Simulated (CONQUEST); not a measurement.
Crystal: SrTl.

```
CELL_PARAMETERS angstrom
4.03200 0.00000 0.00000
0.00000 4.03200 0.00000
0.00000 0.00000 4.03200
ATOMIC_POSITIONS crystal
Tl 0.50000 0.50000 0.50000
Sr 0.00000 0.00000 0.00000
```

```yaml
Program: CONQUEST 1.3
Task: single point
Functional: PBE
Potentials_or_basis: PseudoDojo NC PBE, DZP, grid cutoff 120 Ha
k_mesh: 7 × 7 × 7
Occupations: fermi-dirac, width 0.05 eV
Spin: no spin polarisation
```

On this cell: pressure 1.7 GPa; largest force zero by symmetry; band gap on the k mesh none (metal or under the smearing width).

The same run follows on a disturbed copy (atoms moved at random, drawn with an rms of 0.05 Å):

```
Tl Sr
1.0
     4.03200    0.00000    0.00000
     0.00000    4.03200    0.00000
     0.00000    0.00000    4.03200
Tl Sr
1 1
Direct
  0.50530 0.49980 0.48950
  0.98834 0.99593 0.99574
```

What changes?

The energy (extrapolated to zero smearing) moves by +2.8 meV/atom; pressure 1.8 GPa; largest force 0.157 eV/Å; band gap on the k mesh none (metal or under the smearing width).

Forces in eV/Å, atoms in the order of the input:
```
Tl  -0.132 -0.034  0.049
Sr   0.145  0.039 -0.047
```

The forces don't sum to zero, so they hold noise of the program's grid.

Caveats: the basis of atomic orbitals isn't converged, which shifts pressures, moduli and gaps.

Cost: of two timed runs behind this (PBE single point), the shorter took 73 s of wall time and the longer 75 s, on one thread of Intel Xeon Platinum 8259CL (Skylake/Cascade Lake). Launch command: `Conquest`. The hosts were shared, so the times are rough.
